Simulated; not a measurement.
## How settings move the results for YbN

```xyz
2
Lattice="0.0000 2.3926 2.3926 2.3926 0.0000 2.3926 2.3926 2.3926 0.0000" Properties=species:S:1:pos:R:3 pbc="T T T"
Yb    0.0000    0.0000    0.0000
N     2.3926    2.3926    2.3926
```

Atoms are numbered in the order listed.

The cell is COD entry 9008771, as deposited and not checked against the literature; nothing was relaxed.

Where the f shell is localised, expect the real compound to differ from this run without U.

Spin–orbit coupling is left out, though it moves levels of the heavy atoms by tenths of an eV or more.

Level of theory: DFT, PBE, all-electron LAPW, scalar-relativistic.

Numerical set-up: a Γ-centred 12×12×12 k mesh, Fermi–Dirac smearing of 0.05 eV, basis error target 0.25 meV/atom, no spin polarisation. One setting is then changed at a time.

| basis error target (meV/atom) | free energy less the base's (meV/atom) | P (GPa) | cutoff chosen (eV) |
| --- | --- | --- | --- |
| 0.25 (base) | 0.0 | 1.31 | 383 |
| 3 | ? | 1.31 | 295 |
| 10 | 1.4 | 1.31 | 256 |
| 30 | ? | 1.32 | 222 |
| 0.1 | 0.0 | 1.31 | 417 |

Q: Fill in "free energy less the base's (meV/atom)" for the row "30".

A: 4.4.

Q: What belongs in the row "3", column "free energy less the base's (meV/atom)"?

A: 0.4.

Run times: 5 timed runs behind this (inputs of 2 atoms) took 19 to 49 s of wall time each (median 24 s), on one thread (processor not recorded). The program was a development build.
